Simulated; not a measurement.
Working through a single point of VIr3, space group Pm-3m

Computed with the DFT code, driven from Python.

Notebook, run cell by cell (the value of a cell's last expression is shown):

In [1]:
```python
import warnings

import dft as az
import pandas as pd
```

In [2]:
```python
KSPACING = 0.32
FILLING = 'Fermi-Dirac'
SIGMA = 0.15

warnings.simplefilter('ignore', az.DeckWarning)
```

In [3]:
```python
xtal = (
    az.Lattice.from_parameters(3.812, 3.812, 3.812, alpha=90.0, beta=90.0, gamma=90.0)
    .atom('V', (0.0, 0.0, 0.0))
    .atom('Ir', (0.0, 0.5, 0.5))
    .atom('Ir', (0.5, 0.0, 0.5))
    .atom('Ir', (0.5, 0.5, 0.0))
    .moments(V=2.0)
)

len(xtal.resolved().sites)
```
Out [3]:
```text
4
```

In [4]:
```python
# functional, basis and sampling
calc = (
    xtal.calculation()
    .functional(az.Functional.PBE)
    .pseudopotentials('paw')
    .kpoints(spacing=KSPACING)  # symmetry reduces this mesh to its irreducible points
    .occupations(FILLING, width=SIGMA)  # the run then minimises F = E - TS
    .spin('collinear')  # spin-polarised run
    .bader_charges()  # charges by zero-flux basins
)
history = []
done = calc.session().plan().execute(on_event=lambda event: history.append(event['data']['dr2_ev']) if event['event'] == 'scf_iter' else None)
rep = done.report
```
```text
RunWarning: the starting moments were not kept: the SCF closed with an absolute magnetisation of 4.1e-6 μB, where they sum to 2 μB in size (1 site). That is at most 0.1 of that sum. Measured as dr2_m measures the in/out step, that magnetisation stands 5.0e-12 eV from none, at or under the dr2_threshold of 1.0e-7 eV: [...]
```

In [5]:
```python
{key: value for key, value in rep.items() if isinstance(value, (int, float)) and 'ev' in key}
```
Out [5]:
```text
{'n_hpsi_unsolved_levels': 560,
 'gap_by_band_count_ev': -2.804822855103918,
 'fermi_energy_ev': 23.797596660725837,
 'harris_foulkes_ev': -38720.359026076185,
 'free_energy_ev': -38720.359026066886,
 'internal_energy_ev': -38720.16120050774,
 'lagrangian_ev': -38720.359026066886,
 'energy_sigma0_ev': -38720.26011328732,
 'lagrangian_sigma0_ev': -38720.26011328732,
 'lagrangian_above_aufbau_ev': -0.0910298789039969,
 'entropy_ts_ev': 0.19782555914455108}
```

In [6]:
```python
print('density residual by iteration (eV):', ' '.join(f'{value:.1e}' for value in history[:40]))
```
```text
density residual by iteration (eV): 3.1e+00 1.6e+00 5.0e-02 9.4e-03 9.9e-03 2.2e-04 9.1e-04 1.8e-06 1.9e-05 1.1e-07 3.0e-09 9.9e-09
```

In [7]:
```python
print(f'free energy      {rep["free_energy_ev"]:.5f} eV')
print(f'per atom         {rep["free_energy_ev"] / len(done.lattice.sites):.5f} eV')
print(f'SCF iterations   {rep["n_iterations"]}  (converged: {rep["converged"]})')
```
```text
free energy      -38720.35903 eV
per atom         -9680.08976 eV
SCF iterations   12  (converged: True)
```

In [8]:
```python
print('site moments (muB):', [round(m, 2) for m in rep['site_moments_mub']])
print('electrons up, down:', [round(n, 3) for n in rep['spin_occupation_sums']])
```
```text
site moments (muB): [0.0, -0.0, -0.0, -0.0]
electrons up, down: [32.0, 32.0]
```

In [9]:
```python
basins = done.bader_charges()
frame = pd.DataFrame([(a.symbol, a.partial_charge_e, a.basin.volume_ang3) for a in basins.atoms], columns=['atom', 'charge (e)', 'volume (A^3)'])
print(frame.round(3).to_string())
print('sum of charges', round(frame['charge (e)'].sum(), 4), ' sum of volumes', round(frame['volume (A^3)'].sum(), 3))
```
```text
  atom  charge (e)  volume (A^3)
0    V       1.314         8.620
1   Ir      -0.438        15.591
2   Ir      -0.438        15.591
3   Ir      -0.438        15.591
sum of charges 0.0  sum of volumes 55.393
```

Caveats:
- Absolute energies stand on the zero of these potentials, so only differences at equal settings mean something.
- The SCF didn't keep the moments it started from (some shrank, vanished or turned); what is printed is the state reached.
- The mesh is modest for a metal, so energies can be off by several to tens of meV an atom and pressures by half a GPa or more; differences at equal mesh fare better.
- The zero of the levels is a convention of the potentials, so an absolute Fermi energy is no work function.
- Bader volumes count only the part of each basin above a small density, so their sum can fall short of the cell.
- A Fermi-Dirac width this large means warm electrons, whose thermal share enters the free energy.
- A gap by band count of zero or less means overlapping bands, a metal.
- The structure is a deposited one; some such entries were measured under pressure or heat, so a shift against it needn't be the functional's error alone.
- Gaps and levels are Kohn-Sham values on a finite set of k-points, without spin-orbit coupling.
- Warnings are shown shortened and without file and line.
- The script silences the warnings on its input, which a real study should read.
- Run time: 30 s on 1 thread of Arm Neoverse V1, with other jobs on the host, peak memory 0.49 GiB.

(Lines on the test bed's own set-up are left out of the output.)
